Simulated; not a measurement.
## TaNO: what a change does to the field gradients

Base: a COD entry, its atoms then relaxed with PBE in this cell.

```
CELL_PARAMETERS angstrom
4.99000 0.00000 0.00000
0.00000 5.05000 0.00000
-0.88509 0.00000 5.12412
ATOMIC_POSITIONS crystal
Ta 0.29376 0.04564 0.21586
Ta 0.70624 0.54564 0.28414
Ta 0.70624 0.95436 0.78414
Ta 0.29376 0.45436 0.71586
N 0.44283 0.75590 0.47980
N 0.55717 0.25590 0.02020
N 0.55717 0.24410 0.52020
N 0.44283 0.74410 0.97980
O 0.06209 0.32582 0.34672
O 0.93791 0.82582 0.15328
O 0.93791 0.67418 0.65328
O 0.06209 0.17418 0.84672
```

Sites (sets of like atoms) are named by element and the number of their first atom in this list.

Computed with an electronic-structure code: DFT, PBE, plane waves and PAW, scalar-relativistic, 420 eV cutoff, Γ-centred 6×6×6 k-points, Fermi–Dirac smearing 0.02 eV.

Gradients in 10²¹ V/m²:

| site | atoms | V_zz base | η base | V_zz variant | η variant |
| --- | --- | --- | --- | --- | --- |
| Ta | 1, 2, 3, 4 | -13.25 | 0.80 | -13.69 | 0.91 |
| N | 5, 6, 7, 8 | 1.12 | 0.48 | 1.13 | 0.61 |
| O | 9, 10, 11, 12 | -2.94 | 0.87 | -2.91 | 0.88 |

Q: Which change was made?
A. volume scaled by 0.98, ions relaxed
B. z stretched by 3 %, ions relaxed
C. volume scaled by 1.06, ions relaxed
D. z compressed by 1 %, ions relaxed

A: D. The largest change of V_zz is on Ta, from -13.25 to -13.69. In per cent, |V_zz| changes by +3 on Ta, 0 on N, -1 on O (all sites that start above 0.5).

Without spin–orbit coupling the gradients at and beside Ta can be off by some per cent, at some sites by more. With these PAW files V_zz is typically within 2 to 3 % of all-electron values, but misses above 10 % occur on Ta.
For the variant: At this changed cell the PBE pressure is 6 GPa.

Timing: 5 timed runs behind this (inputs of 12 atoms) took 35 to 68 s of wall time each (median 48 s), on 4 threads of Arm Neoverse V1 or Intel Xeon Platinum 8259CL (Skylake/Cascade Lake). Launch command: `dft run input.yaml --threads 4 --pin off --max-ram 8192MiB --backend cpu --events-out ev --progress --plain --runs-dir out`. The hosts were shared with other jobs. The program was a development build.
